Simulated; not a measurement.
**CdIn: do energies and stresses tell the same story?**

Method: DFT r2SCAN, scalar-relativistic, plane waves, PAW.

Settings: cutoff 500 eV, Γ-centred mesh 15×15×8 on the computed 2-atom cell, Gaussian smearing of 0.10 eV; no spin polarisation.

Relaxed cell: P-6m2, a = 3.129 Å, b = 3.129 Å, c = 5.799 Å, α = 90.00°, β = 90.00°, γ = 120.00°, 2 atoms in the primitive cell. Whether it is the stable form of this composition wasn't checked.

Energies at zero smearing and pressures from the stress tensor, at volumes with shape and atoms relaxed:
```
V (Å³/atom) E − E(first) (meV/atom) P (GPa)
     23.109                     0.00     3.11
     23.847                   -10.26     1.42
     24.584                   -13.39     0.00
     25.322                   -10.57    -1.17
     26.059                    -3.00    -2.08
```

Check P = −dE/dV between neighbouring volumes, and get the bulk modulus from the pressures alone.

With 1 eV/Å³ = 160.2 GPa:
```tsv
middle V (Å³/atom)	−ΔE/ΔV (GPa)	mean P (GPa)
23.478	2.229	2.265
24.215	0.679	0.707
24.953	-0.612	-0.587
25.690	-1.644	-1.628
```

The two differ by 0.04 GPa at most. The mean of two end pressures misses the average over a step by about ΔV² P″/12, up to 0.03 GPa here; with that taken off 0.01 GPa remains. Around V = 24.584 Å³/atom, the two neighbours give B = −V ΔP/ΔV = 24.584 × 2.59 / 1.475 = 43.1 GPa, against B0 = 42.5 GPa from the Birch–Murnaghan fit of the energies.

Wall-clock times with 2 atoms in the input, where recorded: r2SCAN fixed-volume relaxation (4 runs), 35 to 58 s each; r2SCAN single point, 37 s; r2SCAN cell relaxation, 45 s. They ran on one thread (processor not recorded). The times give a sense of scale, and aren't a controlled comparison. The program was a development build.
